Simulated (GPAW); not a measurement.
Input of a GPAW 26.7.0 run:

Contents of run.py:

```python
from ase import Atoms
from ase.dft.bandgap import bandgap
from ase.io import write
from ase.units import GPa
from gpaw import GPAW, PW

atoms = Atoms(['Se', 'Mn'],
              cell=[[0.0, 2.91, 2.91],
                    [2.91, 0.0, 2.91],
                    [2.91, 2.91, 0.0]],
              scaled_positions=[[0.75, 0.75, 0.75],
                                [0.0, 0.0, 0.0]],
              pbc=True)
atoms.set_initial_magnetic_moments([0.0, 5.0])

calc = GPAW(mode=PW(450),
            xc='LDA',
            kpts={'size': (6, 6, 6), 'gamma': True},
            occupations={'name': 'fermi-dirac', 'width': 0.05},
            nbands=21,
            maxiter=120,
            txt='gpaw.txt')
atoms.calc = calc
energy = atoms.get_potential_energy()
forces = atoms.get_forces()
stress = atoms.get_stress()
calc.write('gs.gpw')
write('result.traj', atoms)
print(f'Energy: {energy:.6f} eV')
print('Forces (eV/A):')
print(forces.round(4))
print('Stress (GPa):', (stress / GPa).round(3))
print('Moments:', calc.get_magnetic_moments().round(3))
print('Fermi level:', round(calc.get_fermi_level(), 4), 'eV')
print(f'Gap: {bandgap(calc)[0]:.4f} eV, direct: {bandgap(calc, direct=True)[0]:.4f} eV')
```

Potentials or basis: the program's PAW data sets (release 1.2.1) made for this functional, pw.

The run is started by

```bash
$ OMP_NUM_THREADS=1 python run.py
```

Task: What does it give for the net moment?

Result: 4.72 μB per cell.

Task: Estimate the band gap on the k mesh.

Result: None (metal or under the smearing width).

Task: Predict the pressure.

Result: -3.8 GPa.

Task: Predict the site moments.

Result: Se +0.05; Mn +4.07 μB.

Caveat: the cutoff is short for stress and forces, so pressures can be off by a GPa or more; a cell with one magnetic atom can't hold antiferromagnetic order, which such compounds often take; semilocal functionals often make such compounds metallic where correlation or magnetic order opens a gap, which also shifts bond lengths. With open d or f shells a metallic result of LDA can be an artefact of self-interaction; +U or a hybrid may open a gap.

Cost: a run of the LDA single point behind this (2 atoms in its input) took 18 s (wall time) on one thread of Arm Neoverse V1. The host was shared with other jobs, which can slow a run.
